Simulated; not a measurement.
# Ti3AlC2: response to uniaxial strain along a

An exercise on one series of results from a longer session: the logs are not shown, and one member is left open.

The COD entry's cell or inner coordinates are ideal or old and differ from later refinements, so a difference from it is no clean test against experiment.

Computed with an electronic-structure code (DFT PBEsol, scalar-relativistic, plane waves, PAW, unless a step's input says otherwise).

3 further runs of the same task are left out: 3 set aside as unsound or not needed.

## The structure to begin with

The structure is hexagonal, space group P6_3/mmc (No. 194). The conventional cell has a = 3.050 Å, b = 3.050 Å, c = 18.503 Å, α = 90.00°, β = 90.00°, γ = 120.00°. Around Ti (site symmetry -3m) lie 6 C at 2.18 Å. Ti (site symmetry 3m) is surrounded by 3 C at 2.06 Å. Al (site symmetry -6m2) is surrounded by 6 Ti at 2.88 Å and 6 Al at 3.05 Å. Around C (site symmetry 3m) lie 6 Ti at 2.06 to 2.18 Å.

Coordinates:

```cif
data_structure
_symmetry_space_group_name_H-M 'P6_3/mmc'
_symmetry_Int_Tables_number 194
_cell_length_a 3.0505
_cell_length_b 3.0505
_cell_length_c 18.5028
_cell_angle_alpha 90.000
_cell_angle_beta 90.000
_cell_angle_gamma 120.000
_cell_volume 149.11
loop_
_atom_site_label
_atom_site_type_symbol
_atom_site_symmetry_multiplicity
_atom_site_Wyckoff_symbol
_atom_site_fract_x
_atom_site_fract_y
_atom_site_fract_z
_atom_site_occupancy
Ti1 Ti 2 a 0.00000 0.00000 0.00000 1
Ti2 Ti 4 f 0.33333 0.66667 0.12687 1
Al1 Al 2 b 0.00000 0.00000 0.25000 1
C1 C 4 f 0.33333 0.66667 0.56917 1
```

It is the result of an earlier relaxation at this level (volume 12.43 Å³/atom; gap on the mesh: none (metal)).

Set-up of the first run:

input.yaml

```yaml
crystal:
  lattice:
    - [3.0504777538, 0.0, 0.0]
    - [-1.5252388769, 2.6417912285, 0.0]
    - [0.0, 0.0, 18.5027742987]
  atoms:
    - { symbol: Ti, position: [0.0, 0.0, 0.0] }
    - { symbol: Ti, position: [0.0, 0.0, 0.5] }
    - { symbol: Ti, position: [0.3333333333, 0.6666666667, 0.1268657516] }
    - { symbol: Ti, position: [0.6666666667, 0.3333333333, 0.6268657516] }
    - { symbol: Ti, position: [0.3333333333, 0.6666666667, 0.3731342484] }
    - { symbol: Ti, position: [0.6666666667, 0.3333333333, 0.8731342484] }
    - { symbol: Al, position: [0.0, 0.0, 0.25] }
    - { symbol: Al, position: [0.0, 0.0, 0.75] }
    - { symbol: C, position: [0.3333333333, 0.6666666667, 0.5691688777] }
    - { symbol: C, position: [0.6666666667, 0.3333333333, 0.0691688777] }
    - { symbol: C, position: [0.3333333333, 0.6666666667, 0.9308311223] }
    - { symbol: C, position: [0.6666666667, 0.3333333333, 0.4308311223] }
basis:
  ecutwfc: 420
kpoints:
  mp_grid: { grid: [12, 12, 2] }
hamiltonian:
  xc: pbesol
scf:
  occupations: { method: gaussian, width: 0.1 }
output:
  forces: true
  stress: true
  eigenvalues: true
```

Launch:

```
$ dft run input.yaml --threads 2 --pin off --max-ram 5120MiB --backend cpu --events-out ev --progress --plain --runs-dir out
```

Among the steps run: Zero strain; Strain -1.0 %; Strain +1.0 %; Strain -2.0 %; Strain +2.0 %.

One table of the session follows, with a row left open; its other results are not shown here.

It belongs to the step «Energy and stress against strain (a metal throughout)». Lengths are those of the vectors of the cell that was run; stresses in GPa:

```
strain (%)  ΔE (meV/atom)  a (Å)  b (Å)   c (Å)
      -2.0            5.4  2.989  3.044  18.575
      -1.0            1.3  3.020  3.047  18.539
      +0.0            0.0  3.050  3.050  18.503
      +1.0              ?      ?      ?       ?
      +2.0            5.1  3.111  3.058  18.433
```

Estimate the missing values for strain (%) = +1.0.

Worked estimate for «ΔE (meV/atom)». A straight line through the neighbours (0.0, 0.0) and (2.0, 5.1) gives 0.0 + (5.1 − 0.0) × (1.0 − 0.0) / (2.0 − 0.0) = 2.5; a parabola fitted to 3 rows on both sides gives 1.3.

**Answer.** ΔE (meV/atom): 1.3; a (Å): 3.081; b (Å): 3.054; c (Å): 18.467. In «ΔE (meV/atom)» the line misses by +1.2 and the parabola by 0.0.

ΔE is over the unstrained cell. Stress in GPa, positive in compression, on the Cartesian axes of the input. 

To keep in mind: Warnings in the runs' records: symmetry narrowed by cell relaxation.

Wall time of the runs with 12 atoms in the input: PBEsol single point, 7.3 s; PBEsol cell relaxation (5 runs), 19 s to 2.6 min each. They ran on 2 threads of AMD EPYC 9R45 (Zen 5) or Arm Neoverse V2. Each time covers all that its run computed. The hosts were shared with other jobs. The program was a development build.
